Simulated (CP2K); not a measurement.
# P2Ru (Pnnm) in CP2K: settings compared, part 3 of 3

CP2K 2026.2.

### Step 4. Band structure, r2SCAN

Input file p2ru_bands.inp:

```
&GLOBAL
  PROJECT p2ru_bands
  RUN_TYPE ENERGY_FORCE
  PRINT_LEVEL LOW
&END GLOBAL
&FORCE_EVAL
  METHOD QS
  STRESS_TENSOR ANALYTICAL
  &DFT
    BASIS_SET_FILE_NAME BASIS_MOLOPT_UZH
    POTENTIAL_FILE_NAME POTENTIAL_UZH
    &MGRID
      CUTOFF 675
      REL_CUTOFF 60
      NGRIDS 4
    &END MGRID
    &QS
      METHOD GPW
      EPS_DEFAULT 1.0E-10
    &END QS
    &KPOINTS
      SCHEME MONKHORST-PACK 5 5 9
      GAMMA_CENTERED T
      SYMMETRY T
      SYMMETRY_BACKEND SPGLIB
    &END KPOINTS
    &SCF
      SCF_GUESS ATOMIC
      EPS_SCF 1.0E-6
      MAX_SCF 100
      ADDED_MOS 24
      CHOLESKY OFF
      EPS_EIGVAL 1.0E-7
      &DIAGONALIZATION ON
        ALGORITHM STANDARD
      &END DIAGONALIZATION
      &MIXING ON
        METHOD BROYDEN_MIXING
        ALPHA 0.4
        BETA 1.5
        NBUFFER 8
      &END MIXING
      &SMEAR ON
        METHOD FERMI_DIRAC
        ELECTRONIC_TEMPERATURE 580.23
      &END SMEAR
    &END SCF
    &XC
      &XC_FUNCTIONAL
        &MGGA_X_R2SCAN
        &END MGGA_X_R2SCAN
        &MGGA_C_R2SCAN
        &END MGGA_C_R2SCAN
      &END XC_FUNCTIONAL
    &END XC
    &PRINT
      &KPOINTS ON
      &END KPOINTS
      &MULLIKEN ON
      &END MULLIKEN
      &MO ON
        ENERGIES T
        OCCUPATION_NUMBERS T
        &EACH
          QS_SCF 0
        &END EACH
        ADD_LAST NUMERIC
      &END MO
      &BAND_STRUCTURE
        FILE_NAME bands.bs
        ADDED_MOS 4
        &KPOINT_SET
          UNITS B_VECTOR
          NPOINTS 10
          SPECIAL_POINT GAMMA 0.00000000 0.00000000 0.00000000
          SPECIAL_POINT X 0.00000000 0.00000000 0.50000000
          SPECIAL_POINT S 0.50000000 0.00000000 0.50000000
          SPECIAL_POINT Y 0.50000000 0.00000000 0.00000000
          SPECIAL_POINT GAMMA 0.00000000 0.00000000 0.00000000
          SPECIAL_POINT Z 0.00000000 0.50000000 0.00000000
          SPECIAL_POINT U 0.00000000 0.50000000 0.50000000
          SPECIAL_POINT R 0.50000000 0.50000000 0.50000000
          SPECIAL_POINT T 0.50000000 0.50000000 0.00000000
          SPECIAL_POINT Z 0.00000000 0.50000000 0.00000000
        &END KPOINT_SET
        &KPOINT_SET
          UNITS B_VECTOR
          NPOINTS 10
          SPECIAL_POINT Y 0.50000000 0.00000000 0.00000000
          SPECIAL_POINT T 0.50000000 0.50000000 0.00000000
        &END KPOINT_SET
        &KPOINT_SET
          UNITS B_VECTOR
          NPOINTS 10
          SPECIAL_POINT U 0.00000000 0.50000000 0.50000000
          SPECIAL_POINT X 0.00000000 0.00000000 0.50000000
        &END KPOINT_SET
        &KPOINT_SET
          UNITS B_VECTOR
          NPOINTS 10
          SPECIAL_POINT S 0.50000000 0.00000000 0.50000000
          SPECIAL_POINT R 0.50000000 0.50000000 0.50000000
        &END KPOINT_SET
      &END BAND_STRUCTURE
    &END PRINT
  &END DFT
  &SUBSYS
    &CELL
      A 5.1169000000 0.0000000000 0.0000000000
      B 0.0000000000 5.8915000000 0.0000000000
      C 0.0000000000 0.0000000000 2.8709000000
      PERIODIC XYZ
    &END CELL
    &COORD
      SCALED
      Ru  0.5000000000 0.5000000000 0.5000000000
      Ru  0.0000000000 0.0000000000 0.0000000000
      P   0.3383000000 0.8727000000 0.5000000000
      P   0.6617000000 0.1273000000 0.5000000000
      P   0.8383000000 0.6273000000 0.0000000000
      P   0.1617000000 0.3727000000 0.0000000000
    &END COORD
    &KIND Ru
      BASIS_SET TZVP-MOLOPT-SCAN-GTH-q16
      POTENTIAL GTH-SCAN-q16
    &END KIND
    &KIND P
      BASIS_SET TZVP-MOLOPT-SCAN-GTH-q5
      POTENTIAL GTH-SCAN-q5
    &END KIND
    &PRINT
      &ATOMIC_COORDINATES ON
      &END ATOMIC_COORDINATES
      &CELL ON
      &END CELL
      &SYMMETRY ON
      &END SYMMETRY
    &END PRINT
  &END SUBSYS
  &PRINT
    &FORCES ON
    &END FORCES
    &STRESS_TENSOR ON
    &END STRESS_TENSOR
  &END PRINT
&END FORCE_EVAL
```

Potentials or basis: POTENTIAL_UZH Ru GTH-SCAN-q16, P GTH-SCAN-q5; TZVP-MOLOPT-SCAN-GTH basis.

Run with:

```bash
> OMP_NUM_THREADS=1 mpirun -n 4 cp2k.psmp -i p2ru_bands.inp -o p2ru_bands.out
```

p2ru_bands.out:

```text

 CP2K| version string:                                       CP2K version 2026.2
 CP2K| Input file name                                            p2ru_bands.inp

 GLOBAL| Force Environment number                                              1
 GLOBAL| Basis set file name                                    BASIS_MOLOPT_UZH
 GLOBAL| Potential file name                                       POTENTIAL_UZH
 GLOBAL| MM Potential file name                                     MM_POTENTIAL
 GLOBAL| Coordinate file name                                      __STD_INPUT__
 GLOBAL| Method name                                                        CP2K
 GLOBAL| Project name                                                 p2ru_bands
 GLOBAL| Run type                                                   ENERGY_FORCE
 GLOBAL| FFT library                                                       FFTW3
 GLOBAL| Diagonalization library                                       ScaLAPACK
 GLOBAL| Cholesky decomposition library                                ScaLAPACK
 GLOBAL| DGEMM library                                                      BLAS
 GLOBAL| Direct generalized diagonalization requested                          F
[... 1019 lines left out ...]

 FORCES| Atomic forces [hartree/bohr]
 FORCES|   Atom     x               y               z               |f|
 FORCES|      1  2.13941469E-09 -5.25005422E-09 -9.71087057E-10   5.75179752E-09
 FORCES|      2 -8.78783034E-09 -8.34237714E-09 -1.44793057E-09   1.22031849E-08
 FORCES|      3  3.30058029E-03  1.64083499E-03  5.75362192E-10   3.68594218E-03
 FORCES|      4 -3.30058230E-03 -1.64082775E-03  5.77570897E-10   3.68594075E-03
 FORCES|      5  3.29997546E-03 -1.63980527E-03  2.59220469E-11   3.68494225E-03
 FORCES|      6 -3.29997484E-03  1.63981117E-03  2.67944778E-11   3.68494432E-03
 FORCES| Sum    -8.03212242E-09 -4.47832649E-10 -1.21336801E-09
 FORCES| Total atomic force                                       8.13558889E-09

 STRESS| Analytical stress tensor [bar]
 STRESS|                        x                   y                   z
 STRESS|      x        7.11292627641E+04  -3.87638590818E+00  -4.75423346509E-04
 STRESS|      y       -3.87638590818E+00   6.59031670373E+04  -5.16718065648E-04
 STRESS|      z       -4.75423346509E-04  -5.16718065648E-04   9.28268694708E+04
 STRESS| 1/3 Trace                                             7.66197664241E+04
 STRESS| Determinant                                           4.35139287095E+14

 STRESS| Eigenvectors and eigenvalues of the analytical stress tensor [bar]
 STRESS|                        1                   2                   3
 STRESS| Eigenvalues   6.59031641620E+04   7.11292656394E+04   9.28268694708E+04
 STRESS|      x           0.000741735879      0.999999724914     -0.000000021908
 STRESS|      y           0.999999724914     -0.000741735879     -0.000000019189
 STRESS|      z           0.000000019205      0.000000021894      1.000000000000
```

It took 84 s on 4 MPI ranks of Intel Xeon Platinum 8259CL at 2.50GHz (Skylake/Cascade Lake), shared host.

Results:

```yaml
Free_energy: -5749.4370 eV
Pressure: 7.7 GPa
Largest_force: 0.190 eV/Å
Band_gap_on_the_k_mesh: 0.81 eV, indirect (least direct gap 1.17 eV)
Band_gap_along_the_path: 0.68 eV, indirect (least direct gap 1.41 eV)
Mulliken_charges: Ru +0.17; P -0.08 e
```

Forces in eV/Å, atoms in the order of the input:
```
Ru   0.000  0.000  0.000
Ru   0.000  0.000  0.000
P    0.170  0.084  0.000
P   -0.170 -0.084  0.000
P    0.170 -0.084  0.000
P   -0.170  0.084  0.000
```

Stress tensor (GPa, compression positive):
```
7.11 0.00 0.00
0.00 6.59 0.00
0.00 0.00 9.28
```

Levels at the corners of the path, in eV from the valence-band top:
```tsv
point	band 22	band 23	band 24	band 25	band 26	band 27	band 28	band 29	band 30	band 31
Γ	-2.06	-1.22	-0.75	-0.50	-0.20	1.67	3.25	4.08	4.15	4.99
X	-2.67	-1.14	-1.14	-0.89	-0.89	1.53	1.53	3.63	3.63	4.16
S	-2.25	-2.14	-2.14	-1.24	-1.24	2.55	2.55	3.89	3.89	4.99
Y	-1.63	-1.14	-1.14	-0.49	-0.49	4.23	4.23	4.34	4.34	5.36
Γ	-2.06	-1.22	-0.75	-0.50	-0.20	1.67	3.25	4.08	4.15	4.99
Z	-1.83	-0.61	-0.61	-0.59	-0.59	2.99	2.99	3.57	3.57	4.25
U	-2.64	-2.00	-2.00	-0.04	-0.04	1.76	1.76	2.47	2.47	4.53
R	-2.13	-1.56	-1.56	-0.31	-0.31	1.99	1.99	3.19	3.19	5.36
T	-2.21	-0.55	-0.55	-0.34	-0.34	3.19	3.19	4.36	4.36	5.11
Z	-1.83	-0.61	-0.61	-0.59	-0.59	2.99	2.99	3.57	3.57	4.25
Y	-1.63	-1.14	-1.14	-0.49	-0.49	4.23	4.23	4.34	4.34	5.36
T	-2.21	-0.55	-0.55	-0.34	-0.34	3.19	3.19	4.36	4.36	5.11
U	-2.64	-2.00	-2.00	-0.04	-0.04	1.76	1.76	2.47	2.47	4.53
X	-2.67	-1.14	-1.14	-0.89	-0.89	1.53	1.53	3.63	3.63	4.16
S	-2.25	-2.14	-2.14	-1.24	-1.24	2.55	2.55	3.89	3.89	4.99
R	-2.13	-1.56	-1.56	-0.31	-0.31	1.99	1.99	3.19	3.19	5.36
```

Caveat: Mulliken charges move with the basis; the mesh misses the band edges, which the band path finds closer together; the basis of atomic orbitals isn't converged, which shifts pressures, moduli and gaps. r2SCAN opens gaps a little over a GGA but as a rule still falls short of measured ones.

### Step 5. Band structure, TB-mBJ

Changes to p2ru_bands.inp since step 4:

```diff
@@ -2,3 +2,3 @@
   PROJECT p2ru_bands
-  RUN_TYPE ENERGY_FORCE
+  RUN_TYPE ENERGY
   PRINT_LEVEL LOW
@@ -7,3 +7,2 @@
   METHOD QS
-  STRESS_TENSOR ANALYTICAL
   &DFT
@@ -14,3 +13,3 @@
       REL_CUTOFF 60
-      NGRIDS 4
+      NGRIDS 5
     &END MGRID
@@ -44,3 +43,3 @@
         METHOD FERMI_DIRAC
-        ELECTRONIC_TEMPERATURE 580.23
+        ELECTRONIC_TEMPERATURE [K] 1160.452
       &END SMEAR
@@ -49,6 +48,6 @@
       &XC_FUNCTIONAL
-        &MGGA_X_R2SCAN
-        &END MGGA_X_R2SCAN
-        &MGGA_C_R2SCAN
-        &END MGGA_C_R2SCAN
+        &MGGA_X_TB09
+        &END MGGA_X_TB09
+        &LDA_C_PW
+        &END LDA_C_PW
       &END XC_FUNCTIONAL
@@ -68,2 +67,7 @@
       &END MO
+      &LOWDIN ON
+      &END LOWDIN
+      &HIRSHFELD ON
+        SHAPE_FUNCTION DENSITY
+      &END HIRSHFELD
       &BAND_STRUCTURE
@@ -114,17 +118,16 @@
     &COORD
-      SCALED
-      Ru  0.5000000000 0.5000000000 0.5000000000
+      Ru  2.5584500000 2.9457500000 1.4354500000
       Ru  0.0000000000 0.0000000000 0.0000000000
-      P   0.3383000000 0.8727000000 0.5000000000
-      P   0.6617000000 0.1273000000 0.5000000000
-      P   0.8383000000 0.6273000000 0.0000000000
-      P   0.1617000000 0.3727000000 0.0000000000
+      P   1.7310472700 5.1415120500 1.4354500000
+      P   3.3858527300 0.7499879500 1.4354500000
+      P   4.2894972700 3.6957379500 0.0000000000
+      P   0.8274027300 2.1957620500 0.0000000000
     &END COORD
     &KIND Ru
-      BASIS_SET TZVP-MOLOPT-SCAN-GTH-q16
-      POTENTIAL GTH-SCAN-q16
+      BASIS_SET TZVP-MOLOPT-PBE-GTH-q16
+      POTENTIAL GTH-PBE-q16
     &END KIND
     &KIND P
-      BASIS_SET TZVP-MOLOPT-SCAN-GTH-q5
-      POTENTIAL GTH-SCAN-q5
+      BASIS_SET TZVP-MOLOPT-PBE-GTH-q5
+      POTENTIAL GTH-PBE-q5
     &END KIND
@@ -142,4 +145,2 @@
     &END FORCES
-    &STRESS_TENSOR ON
-    &END STRESS_TENSOR
   &END PRINT
```

Potentials or basis: POTENTIAL_UZH Ru GTH-PBE-q16, P GTH-PBE-q5; TZVP-MOLOPT-PBE-GTH basis.

Run with:

```bash
> OMP_NUM_THREADS=1 mpirun -n 4 cp2k.psmp -i p2ru_bands.inp -o p2ru_bands.out
```

Wall time 3.2 min (4 MPI ranks of Intel Xeon Platinum 8259CL at 2.50GHz (Skylake/Cascade Lake), shared host).

The run converged. Its results:

* Band gap on the k mesh: 0.77 eV, indirect (least direct gap 1.20 eV)
* Band gap along the path: 0.53 eV, indirect (least direct gap 1.38 eV)
* Mulliken charges: Ru -0.14; P +0.07 e
* Hirshfeld charges: Ru -0.01; P +0.01 e

Levels at the corners of the path, in eV from the valence-band top:
```csv
point,band 24,band 25,band 26,band 27,band 28,band 29
Γ,-1.00,-0.73,-0.46,1.80,3.36,3.58
X,-1.13,-1.06,-1.06,1.20,1.20,3.25
S,-2.15,-1.40,-1.40,2.13,2.13,3.44
Y,-1.19,-0.69,-0.69,4.11,4.11,4.13
Γ,-1.00,-0.73,-0.46,1.80,3.36,3.58
Z,-0.77,-0.77,-0.77,2.97,2.97,3.27
U,-2.08,0.00,0.00,1.38,1.38,2.16
R,-1.64,-0.42,-0.42,1.65,1.65,2.97
T,-0.59,-0.52,-0.52,2.86,2.86,4.39
Z,-0.77,-0.77,-0.77,2.97,2.97,3.27
Y,-1.19,-0.69,-0.69,4.11,4.11,4.13
T,-0.59,-0.52,-0.52,2.86,2.86,4.39
U,-2.08,0.00,0.00,1.38,1.38,2.16
X,-1.13,-1.06,-1.06,1.20,1.20,3.25
S,-2.15,-1.40,-1.40,2.13,2.13,3.44
R,-1.64,-0.42,-0.42,1.65,1.65,2.97
```

Caveat: Mulliken charges move with the basis; this is a model potential without an energy functional, so only levels have meaning; the potentials were made for another functional, which shifts forces and pressure; the mesh misses the band edges, which the band path finds closer together; the basis of atomic orbitals isn't converged, which shifts pressures, moduli and gaps.

### Step 6. The runs side by side

| level | potentials or basis | smearing | EPS_DEFAULT | NGRIDS | points a segment of the path (NPOINTS) | bands added on the path | CUTOFF of the grids | gap on the mesh (eV) | pressure (GPa) | largest force (eV/Å) |
| --- | --- | --- | --- | --- | --- | --- | --- | --- | --- | --- |
| PBEsol | POTENTIAL_UZH Ru GTH-PBE-q16, P GTH-PBE-q5; TZVP-MOLOPT-PBE-GTH basis | fermi-dirac 0.05 eV | 1.0E-10 | 5 | 8 | 2 | 450 Ry | 0.65 | 0.5 | 0.22 |
| LDA | GTH_POTENTIALS Ru GTH-PADE-q16, P GTH-PADE-q5; TZVP-MOLOPT-PBE-GTH basis | fermi-dirac 0.1 eV | 1.0E-9 | 5 | 8 | 2 | 450 Ry | 0.64 | -4.0 | 0.15 |
| r2SCAN | POTENTIAL_UZH Ru GTH-SCAN-q16, P GTH-SCAN-q5; TZVP-MOLOPT-SCAN-GTH basis | fermi-dirac 0.05 eV | 1.0E-10 | 4 | 10 | 4 | 675 Ry | 0.81 | 7.7 | 0.19 |
| TB-mBJ | POTENTIAL_UZH Ru GTH-PBE-q16, P GTH-PBE-q5; TZVP-MOLOPT-PBE-GTH basis | fermi-dirac 0.1 eV | 1.0E-10 | 5 | 10 | 4 | 675 Ry | 0.77 | - | - |

Alike in all rows: task band structure; no spin polarisation; cell as given; k mesh 5 × 5 × 9.

Caveats: the mesh misses the band edges, which the band path finds closer together; the basis of atomic orbitals isn't converged, which shifts pressures, moduli and gaps; the potentials were made for another functional, which shifts forces and pressure (some runs); this is a model potential without an energy functional, so only levels have meaning (some runs).

Absolute energies hang on the potentials; compare differences alone.
